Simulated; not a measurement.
## Electrostatic potentials at the B nuclei in NaSrB₅O₉

Cell: a computed structure from the Materials Project (it need not be an observed phase).

Space group P2_1/c (No. 14); a = 6.5619, b = 14.1048, c = 8.1788 Å, β = 106.69°.

```
site  Wyckoff  site symmetry       x       y       z
  Na       4e              1  0.5343  0.5841  0.3499
  Sr       4e              1  0.8979  0.2300  0.4392
  B9       4e              1  0.4423  0.3545  0.1304
 B10       4e              1  0.9105  0.0565  0.1662
 B11       4e              1  0.8417  0.6125  0.7327
 B12       4e              1  0.4098  0.2529  0.3745
 B13       4e              1  0.7855  0.4489  0.2327
 O29       4e              1  0.8384  0.1461  0.1460
 O31       4e              1  0.8686  0.5376  0.2896
 O33       4e              1  0.9204  0.1252  0.7222
 O34       4e              1  0.5721  0.4393  0.1971
 O35       4e              1  0.2266  0.4792  0.3502
 O37       4e              1  0.4862  0.7266  0.7454
 O38       4e              1  0.2180  0.3726  0.1116
 O39       4e              1  0.7532  0.6908  0.6038
 O48       4e              1  0.5147  0.6738  0.0302
```

One atom of each set is listed.

Method: Kohn–Sham DFT, r2SCAN, plane waves and PAW, scalar-relativistic, 500 eV cutoff, Γ-centred 4×2×3 k-points, Fermi–Dirac smearing 0.02 eV.

The potential at a nucleus is that of all electrons and the other nuclei. A higher potential binds the core electrons more strongly, so differences between sites of one element are the initial-state part of core-level shifts.

Q: Rank the B sites by the potential at the nucleus, lowest first, and give each against the lowest.
A. B13: 3 O at 1.35–1.39 Å
B. B11: 4 O at 1.45–1.52 Å
C. B9: 4 O at 1.46–1.51 Å
D. B10: 3 O at 1.34–1.41 Å
E. B12: 3 O at 1.37–1.38 Å

A: D (0.00 V), E (0.27 V), A (0.42 V), C (0.99 V), B (1.18 V).

At this cell the r2SCAN pressure is -4 GPa, with principal stresses up to 5 GPa in size, so it isn't the equilibrium cell of r2SCAN. The largest force is 0.4 eV/Å, so the atoms aren't at the calculated equilibrium and relaxing them would move these values.

Timing: the run behind this (64 atoms in its input) took 13 min of wall time on one thread of Arm Neoverse V2, with a peak memory of 2.9 GiB. Launch command: `dft run input.yaml --threads 1 --pin off --max-ram 3072MiB --backend cpu --events-out ev --progress --plain --runs-dir out`. The host was shared, so the time is rough. The program was a development build.
